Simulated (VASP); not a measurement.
PbAu2:

```
Pb Au
1.0
     0.00000    3.96350    3.96350
     3.96350    0.00000    3.96350
     3.96350    3.96350    0.00000
Pb Au
2 4
Direct
  0.75000 0.75000 0.75000
  0.50000 0.50000 0.50000
  0.12500 0.62500 0.12500
  0.12500 0.12500 0.62500
  0.62500 0.12500 0.12500
  0.12500 0.12500 0.12500
```

| Item | Value |
| --- | --- |
| Program | VASP 6.6.1 |
| Task | relaxation of cell and atoms |
| Functional | PW91 |
| Potentials or basis | VASP PAW PBE potentials, release 64 (Pb_d, Au) |
| Cutoff | 600 eV |
| k mesh | 6 × 6 × 6 |
| Occupations | fermi-dirac, width 0.05 eV |
| Spin | no spin polarisation |

At the start: pressure 7.8 GPa; volume 20.75 Å³/atom.

Problem. Where does the relaxation end?

Solution. Over 17 steps the energy falls by 35.8 meV/atom and the volume is 22.34 Å³/atom (+7.6 %); space group Fd-3m (No. 227, to 0.05 Å).

Step by step:
```csv
step,energy change (eV),largest force (eV/Å),pressure (GPa),volume (Å³)
1,0.0000,0.0000,7.80,124.53
2,-0.0563,0.0000,-4.92,143.65
3,-0.2148,0.0000,-0.06,134.16
4,-0.2148,0.0000,0.07,133.96
5,-0.2148,0.0000,0.08,133.97
6,-0.2148,0.0000,0.09,133.97
7,-0.2148,0.0000,0.07,133.97
8,-0.2148,0.0000,0.07,133.97
9,-0.2148,0.0000,0.07,133.97
10,-0.2148,0.0000,0.07,133.97
11,-0.2148,0.0000,0.07,133.97
12,-0.2148,0.0000,0.07,133.97
13,-0.2148,0.0000,0.08,133.97
14,-0.2148,0.0000,0.08,133.98
15,-0.2148,0.0000,0.07,133.98
16,-0.2148,0.0000,0.06,134.00
17,-0.2148,0.0000,0.03,134.03
```

Final structure:
```cif
data_structure
_symmetry_space_group_name_H-M 'P 1'
_symmetry_Int_Tables_number 1
_cell_length_a 5.7443
_cell_length_b 5.7443
_cell_length_c 5.7443
_cell_angle_alpha 60.000
_cell_angle_beta 60.000
_cell_angle_gamma 60.000
_cell_volume 134.03
loop_
_atom_site_label
_atom_site_type_symbol
_atom_site_fract_x
_atom_site_fract_y
_atom_site_fract_z
_atom_site_occupancy
Pb1 Pb 0.75000 0.75000 0.75000 1
Pb2 Pb 0.50000 0.50000 0.50000 1
Au1 Au 0.12500 0.62500 0.12500 1
Au2 Au 0.12500 0.12500 0.62500 1
Au3 Au 0.62500 0.12500 0.12500 1
Au4 Au 0.12500 0.12500 0.12500 1
```

Caveat: the PAW data sets were made with another functional, which shifts forces and pressure a little.

The PW91 cell relaxation behind this (6 atoms in its input) took 14 min (wall time) on one MPI rank of Intel Xeon Platinum 8175M (Skylake/Cascade Lake). Command: `mpirun -np 1 vasp_std > vasp.out`. The host was shared, so the time is rough.
